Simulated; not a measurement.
## Calculated with an electronic-structure code: ZrCl, vacancy hop by nudged elastic band

The input file (plane waves):

```yaml
crystal:
  lattice:
    - [3.40554664, 5.89857981, -1.1e-07]
    - [-3.40554664, 5.89857981, -1.1e-07]
    - [0.0, -1.9661931, 8.87507404]
  atoms:
    - { symbol: Cl, position: [0.18887939, 0.18050454, 0.11342251] }
    - { symbol: Cl, position: [0.31336383, 0.30838667, 0.88637604] }
    - { symbol: Zr, position: [0.06084984, 0.06828732, 0.38255156] }
    - { symbol: Zr, position: [0.43983525, 0.43596177, 0.6167079] }
    - { symbol: Cl, position: [0.18649965, 0.6898642, 0.11129689] }
    - { symbol: Cl, position: [0.31698093, 0.80917828, 0.8881103] }
    - { symbol: Zr, position: [0.06453665, 0.56565713, 0.38282817] }
    - { symbol: Zr, position: [0.43641752, 0.9387412, 0.61937283] }
    - { symbol: Cl, position: [0.68620404, 0.18316682, 0.11534214] }
    - { symbol: Cl, position: [0.81583675, 0.31827985, 0.88557463] }
    - { symbol: Zr, position: [0.56623047, 0.06278266, 0.3840999] }
    - { symbol: Cl, position: [0.68115232, 0.68499483, 0.11027722] }
    - { symbol: Cl, position: [0.81443264, 0.81914957, 0.88917353] }
    - { symbol: Zr, position: [0.55819508, 0.5712675, 0.37984984] }
    - { symbol: Zr, position: [0.93996929, 0.93647837, 0.61584303] }
kpoints:
  mp_grid: { grid: [3, 3, 2] }
magnetization:
  spin_polarized: false
scf:
  occupations: { method: cold, width: 0.15 }
hamiltonian:
  pseudopotentials: { kind: paw }
  xc: pbe
basis:
  ecutwfc: 420
neb:
  images: 3
  relax_end_points: true
  climbing: true
  f_tol: 0.1
  max_iterations: 40
  order_check: false
  final_atoms:
    - { symbol: Cl, position: [0.18887939, 0.18050454, 0.11342251] }
    - { symbol: Cl, position: [0.31336383, 0.30838667, 0.88637604] }
    - { symbol: Zr, position: [0.06084984, 0.06828732, 0.38255156] }
    - { symbol: Zr, position: [0.43983525, 0.43596177, 0.6167079] }
    - { symbol: Cl, position: [0.18649965, 0.6898642, 0.11129689] }
    - { symbol: Cl, position: [0.31698093, 0.80917828, 0.8881103] }
    - { symbol: Zr, position: [0.06453665, 0.56565713, 0.38282817] }
    - { symbol: Zr, position: [0.43641752, 0.9387412, 0.61937283] }
    - { symbol: Cl, position: [0.68620404, 0.18316682, 0.11534214] }
    - { symbol: Cl, position: [0.81583675, 0.31827985, 0.88557463] }
    - { symbol: Zr, position: [0.56623047, 0.06278266, 0.3840999] }
    - { symbol: Cl, position: [0.68115232, 0.68499483, 0.11027722] }
    - { symbol: Cl, position: [0.81443264, 0.81914957, 0.88917353] }
    - { symbol: Zr, position: [0.93318682, 0.44509936, 0.61864895] }
    - { symbol: Zr, position: [0.93996929, 0.93647837, 0.61584303] }
```

Run with:

```bash
dft run input.yaml --threads 4 --pin off --max-ram 8192MiB --backend cpu --events-out ev --progress --plain --runs-dir out
```

Origin of the cell: a database entry, scaled a little.

The cell is 2×2×1 cells of ZrCl with one Zr taken out; atom 14 (Zr) hops into the empty site, 2.90 Å away before the end points are relaxed. All atoms were shaken by about 0.02 Å first.

Output (shortened):

```
Warning: neb: disabling space-group detection — the band's intermediate images generally break the endpoint symmetry, so no spatial operation reduces the k-mesh or symmetrises the density, ex […]
Pseudopotentials: kind: paw
Pseudopotential: Cl, paw, valence charge 7, recommended cutoff 420 eV (normal), Cl.paw
Pseudopotential: Zr, paw, valence charge 12, recommended cutoff 420 eV (normal), Zr.paw
Functional definition: PBE
  exchange = pbe_x(kappa = kappa, mu = beta*pi^2/3)
  correlation = pbe_c(beta = beta)
parallel-image band execution: 3 concurrent image workers
NEB image 0
Crystal: 15 atoms, lattice volume = 356.563 Å³
Basis set: ecut = 420 eV, 6981 PW (Γ), exchange–correlation on 96×96×128 points (8 copies of the dense FFT grid, shifted against one another)
Bands: 85, of which v1, the nominal top of the filled ones, is band 70 counted from 1 (69 counted from 0)
[… 6 lines left out …]
Initial density: superposition of atomic densities (neutral atoms: chi_scale 0, normalization atom), corrected by the library's trained network
Functional: x = pbe(κ = 0.804, μ = 0.219515), c = pbe(β = 0.066725)
SCF iter   1: F=—  HF=-37926.862778 eV  Δρ=6.76e-3  dr2=5.06e-1
SCF iter   2: F=—  HF=-37926.840013 eV  S|Δr|=    0.00e0  Δρ=3.44e-3  dr2=9.22e-2
SCF iter   3: F=—  HF=-37926.836302 eV  S|Δr|=    0.00e0  Δρ=1.24e-3  dr2=1.86e-2
[… 5 lines left out …]
SCF iter   9: F=—  HF=-37926.835127 eV  S|Δr|=    0.00e0  Δρ=8.63e-6  dr2=9.77e-7
SCF iter  10: F=—  HF=-37926.835127 eV  S|Δr|=    0.00e0  Δρ=5.20e-6  dr2=3.28e-7
SCF iter  11: F=-37926.835127 eV  HF=-37926.835127 eV  S|Δr|=    0.00e0  Δρ=1.68e-6  dr2=3.20e-8
NEB iter   1: max|band force component| = 1.612e0 eV/Å  barrier→ = 1.8776 eV  barrier← = 1.8776 eV  Δτ_max = 0.2000 Å  (58 SCF iters)
NEB iter   2: max|band force component| = 1.444e0 eV/Å  barrier→ = 1.0146 eV  barrier← = 1.0146 eV  Δτ_max = 0.1941 Å  (37 SCF iters)
NEB iter   3: max|band force component| = 7.451e-1 eV/Å  barrier→ = 0.9045 eV  barrier← = 0.9045 eV  Δτ_max = 0.1807 Å  (37 SCF iters)
NEB iter   4: max|band force component| = 5.067e-1 eV/Å  barrier→ = 0.6721 eV  barrier← = 0.6721 eV  CI = image 1  Δτ_max = 0.1806 Å  (33 SCF iters)
NEB iter   5: max|band force component| = 2.132e-1 eV/Å  barrier→ = 0.6863 eV  barrier← = 0.6863 eV  CI = image 1  Δτ_max = 0.0732 Å  (31 SCF iters)
NEB iter   6: max|band force component| = 1.308e-1 eV/Å  barrier→ = 0.6605 eV  barrier← = 0.6606 eV  CI = image 1  Δτ_max = 0.0618 Å  (27 SCF iters)
NEB iter   7: max|band force component| = 7.691e-2 eV/Å  barrier→ = 0.6489 eV  barrier← = 0.6489 eV  CI = image 1  Δτ_max = 0.0281 Å  (27 SCF iters)
NEB iter   8: max|band force component| = 8.682e-2 eV/Å  barrier→ = 0.6472 eV  barrier← = 0.6472 eV  CI = image 1  Δτ_max = 0.0190 Å  (8 SCF iters)
NEB iter   9: max|band force component| = 1.469e-1 eV/Å  barrier→ = 0.6464 eV  barrier← = 0.6465 eV  CI = image 1  Δτ_max = 0.0471 Å  (7 SCF iters)
NEB iter  10: max|band force component| = 4.463e-2 eV/Å  barrier→ = 0.6463 eV  barrier← = 0.6463 eV  CI = image 1  Δτ_max = 0.0000 Å  (24 SCF iters)
--- NEB band (5 images, 10 band iterations, 289 SCF iterations, 144 more in tests of the images' electronic states and relaxations of end points) ---
  forward barrier  = 0.646286 eV
  backward barrier = 0.646298 eV
  lagrangian_above_aufbau_ev (what the smearing adds, to first order; not taken off the barriers): saddle image +0.007167 eV, end points -0.002668 and -0.002561 eV
  climbing image's point = of an order that was not read
  energies are F+E_penalty+E_count in eV, relative to image 0
  image     s (Å)  Δ vs image 0  max|band force component| (eV/Å)
      0    0.0000      0.000000                                 —
  *   1    1.0737      0.646286                          2.036e-2
      2    2.0029      0.511053                          4.463e-2
      3    2.9319      0.630162                          3.486e-2
      4    3.8608     -0.000012                                 —
```

The converged band:

```csv
image,path over all atoms (Å),ΔF (eV),Zr x,y,z (Å)
0,0.00,0.000,0.05,5.93,3.27
1,1.07,0.646,0.61,6.25,3.86
2,2.00,0.511,0.85,6.40,4.48
3,2.93,0.630,1.22,6.61,5.12
4,3.86,0.000,1.65,6.86,5.61
```

Relaxed start, forces in eV/Å:

```xyz
15
Lattice="3.406 5.899 0.000 -3.406 5.899 0.000 0.000 -1.966 8.875" Properties=species:S:1:pos:R:3:forces:R:3 pbc="T T T" image=0
Cl   -0.003    1.971    1.527    0.001    0.000   -0.001
Cl   -0.047    1.946    7.296    0.003    0.001    0.002
Zr   -0.053    0.034    3.271    0.001    0.003   -0.001
Zr    0.057    3.905    5.682   -0.004    0.003    0.002
Cl   -1.704    4.920    1.571    0.000    0.000    0.003
Cl   -1.703    4.921    7.362    0.000    0.003    0.002
Zr   -1.704    2.896    3.271    0.008    0.000    0.000
Zr   -1.703    6.954    5.682    0.000   -0.005    0.004
Cl    1.702    4.924    1.525   -0.001   -0.003   -0.001
Cl    1.702    4.977    7.293    0.001   -0.005    0.000
Zr    1.703    2.956    3.249   -0.007    0.004   -0.005
Cl    0.002    7.870    1.526   -0.003    0.001   -0.003
Cl    0.045    7.845    7.297   -0.003    0.001    0.000
Zr    0.051    5.933    3.271    0.003   -0.004   -0.005
Zr   -0.058    9.804    5.682    0.001    0.001    0.003
```

Highest image (1), forces in eV/Å:

```xyz
15
Lattice="3.406 5.899 0.000 -3.406 5.899 0.000 0.000 -1.966 8.875" Properties=species:S:1:pos:R:3:forces:R:3 pbc="T T T" image=1
Cl    0.123    2.040    1.474   -0.003   -0.001    0.002
Cl   -0.088    1.925    7.402    0.000    0.002    0.002
Zr    0.182    0.018    3.161    0.002    0.006   -0.005
Zr   -0.081    3.788    5.701    0.019    0.003   -0.001
Cl   -1.684    4.929    1.420    0.003    0.000    0.000
Cl   -1.803    4.866    7.363   -0.006   -0.002    0.002
Zr   -1.601    3.100    3.161    0.003   -0.003   -0.004
Zr   -1.871    6.896    5.703    0.013    0.014   -0.002
Cl    1.639    5.043    1.721    0.001    0.001   -0.001
Cl    1.599    4.948    7.210   -0.006    0.000   -0.001
Zr    1.757    2.986    3.294   -0.007   -0.005    0.003
Cl    0.073    7.750    1.721    0.002   -0.001    0.000
Cl   -0.047    7.782    7.232   -0.006   -0.001    0.004
Zr    0.609    6.251    3.859    0.001   -0.001    0.012
Zr   -0.093    9.784    5.614   -0.017   -0.011   -0.012
```

Relaxed end, forces in eV/Å:

```xyz
15
Lattice="3.406 5.899 0.000 -3.406 5.899 0.000 0.000 -1.966 8.875" Properties=species:S:1:pos:R:3:forces:R:3 pbc="T T T" image=4
Cl    0.000    1.973    1.513    0.000    0.000    0.001
Cl   -0.001    1.975    7.304    0.000   -0.001   -0.002
Zr   -0.001   -0.059    3.194    0.001   -0.001   -0.007
Zr    0.000    4.000    5.604    0.001   -0.005    0.001
Cl   -1.658    4.948    1.578   -0.002   -0.002    0.004
Cl   -1.701    4.924    7.349   -0.003   -0.001    0.000
Zr   -1.760    2.990    3.193   -0.002    0.001   -0.007
Zr   -1.651    6.860    5.605   -0.005    0.000    0.001
Cl    1.657    4.947    1.578    0.002   -0.001    0.004
Cl    1.700    4.924    7.349    0.003    0.000    0.000
Zr    1.760    2.988    3.193    0.000    0.002   -0.006
Cl    0.000    7.817    1.581    0.000    0.003    0.004
Cl   -0.001    7.870    7.352    0.000    0.001   -0.001
Zr    1.650    6.860    5.605    0.004    0.002    0.001
Zr   -0.001    9.837    5.626    0.001    0.003    0.006
```

Barrier of this path: 0.65 eV forwards, 0.65 eV backwards, after 10 band iterations.

Caveats: no moments, though an odd count or open d shells may carry them; the k mesh is coarse if the cell is a metal; a small cell with a neutral vacancy and no spin, whose shape can make like sites unlike; the cell is held at a rescaled volume, and strain moves barriers; the hop was drawn among near neighbours and need not be the easiest path; few images and a loose tolerance, and neither the top nor the ends were tested for their order; the path has more than one hump.

It ran for 7.8 min on 4 threads of Arm Neoverse V1, with other jobs on the host, peak memory 1.8 GiB, from the program's own first density.
